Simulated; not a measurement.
## N vacancy in GaN

Level of theory: DFT PBE, scalar-relativistic, plane waves, PAW. (420 eV cutoff, 2×2×2 k-mesh, shifted by half a step, Gaussian smearing of 0.01 eV, collinear spin in charge 0, +2 alone)

Host crystal, relaxed:

```xyz
2
Lattice="0.0000 2.2742 2.2742 2.2742 0.0000 2.2742 2.2742 2.2742 0.0000" Properties=species:S:1:pos:R:3 pbc="T T T"
Ga    0.0000    0.0000    0.0000
N     3.4114    3.4114    3.4114
```

Supercell of 32 atoms, rows in host cell vectors: 1 1 -3; 1 1 1; 1 -3 1. Atoms relax at the host's cell from a start displaced at random by 0.05 Å near the defect, so other minima may exist. The cell is small, so energies carry finite-size errors of tenths of an eV. The host's Kohn–Sham gap is 1.54 eV. Atoms are taken from and returned to the elements' standard states. Charged cells are corrected for image charges with the computed static dielectric tensor (mean 11.0) and aligned with the host's potential at far atoms (alignment terms reach 1.60 eV; the program doubts the alignment in some charges, where it is up to 1.60 eV). No band-filling term is added, and the Fermi level counts from the host's valence band top.

Starting moments were lost in some runs.

Defect: N vacancy at (0.750, 0.750, 0.750) of the host cell.

Q: What is the formation energy of the neutral defect?

A: 3.48 eV.

Q: Does the neutral defect carry a moment, and how do its surroundings relax?

A: It adds no moment. The nearest neighbours before are 4 Ga at 1.97 Å; after relaxation the atoms near the site are 3 Ga at 1.92 Å, 1 Ga at 1.93 Å; the largest move is 0.07 Å.

Q: Charges +3, +2, +1, 0 were computed. Which is stable where in the gap?

A: Among the charges computed the stable one is +3 at the valence band top, changing to +1 at 0.03 eV. In charge 0 the extra carrier would gain by moving to a band edge of the host, so it isn't bound in the gap. In charge 0 the cell has partly filled bands: a level of the defect may be part filled, the carrier may sit in the host's bands, or levels may cross between the k points, so transitions that involve it are doubtful. Without the alignment that the program doubts, the level (+3/+2) would lie at -0.64 eV, outside the gap, so these runs don't decide whether the defect changes charge there. Levels between neighbouring charges: (+3/+2) 0.10 eV, (+2/+1) -0.03 eV, (+1/0) 2.11 eV.

Time and hardware: 7 of the runs behind this (inputs of 2 to 32 atoms) took 4 s to 3.2 min of wall time each (median 57 s), on 1 to 4 threads of Arm Neoverse V1 or Arm Neoverse V2 (where recorded). Among them: PBE single point (32 atoms), 6 s on 4 threads; PBE relaxation (4 runs, 31 atoms), 57 s to 3.2 min each on 4 threads. Launch command of the longest: `dft run input.yaml --threads 4 --pin off --max-ram 10240MiB --backend cpu --events-out ev --progress --plain --runs-dir out`. The times give a sense of scale, and aren't a controlled comparison. Some machines were shared, so the times are rough. The program was a development build.
